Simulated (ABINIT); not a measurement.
Runs of ABINIT 10.8.3 (patched build) on ScAs. It takes space group Fm-3m (No. 225, cubic). The conventional cell has a = 5.464 Å, b = 5.464 Å, c = 5.464 Å, α = 90.00°, β = 90.00°, γ = 90.00°. As (site symmetry m-3m) has 6 Sc at 2.73 Å as nearest neighbours. Sc (site symmetry m-3m) is surrounded by 6 As at 2.73 Å. 

```tsv
task	level	potentials or basis	spin	dispersion computed by	gap on the mesh (eV)	pressure (GPa)	V0 of scaled cells (Å³/atom)	B0 (GPa)
band structure	WC	JTH PAW PBE v2.0	SOC, no magnetisation	-	none	(a)	-	-
equation of state	RPBE+D4	JTH PAW PBE v2.0	off	dftd4 4.3.1	-	-	19.79	93
equation of state	PBEsol	JTH PAW PBE v2.0	off	-	-	-	19.84	93
band structure	LDA-PZ	JTH PAW LDA v2.0	SOC, no magnetisation	-	none	-5.3	-	-
band structure	AM05	JTH PAW PBE v2.0	SOC, no magnetisation	-	none	(b)	-	-
```

Alike in all rows: cell as given; k mesh 8 × 8 × 8; cutoff (eV) 408; smearing fermi-dirac 0.05 eV.

Q: Estimate the missing entries.

A: (a) -2.3; (b) -2.6.

Caveats: the PAW data sets were made with another functional, which shifts forces and pressure a little (some runs); pressures at fixed basis lie under the slope of the energies (some runs).

A k mesh can miss the band edges, and rows without SOC leave out spin-orbit coupling on As.

A gap of «none» marks a metal or a gap under the smearing width.

Runs at the PBE level aren't shown here.

Run times: 5 timed runs behind this (inputs of 2 atoms) took 1.8 to 6.1 min of wall time each (median 5.5 min), on one thread of Arm Neoverse V1 or Intel Xeon Platinum 8259CL (Skylake/Cascade Lake). For example: PBEsol equation of state, 1.8 min; WC band structure with spin-orbit coupling, 6.1 min. Launch command of the longest: `abinit run.abi > log 2>&1`. Each time covers all that its run computed. The hosts were shared with other jobs.
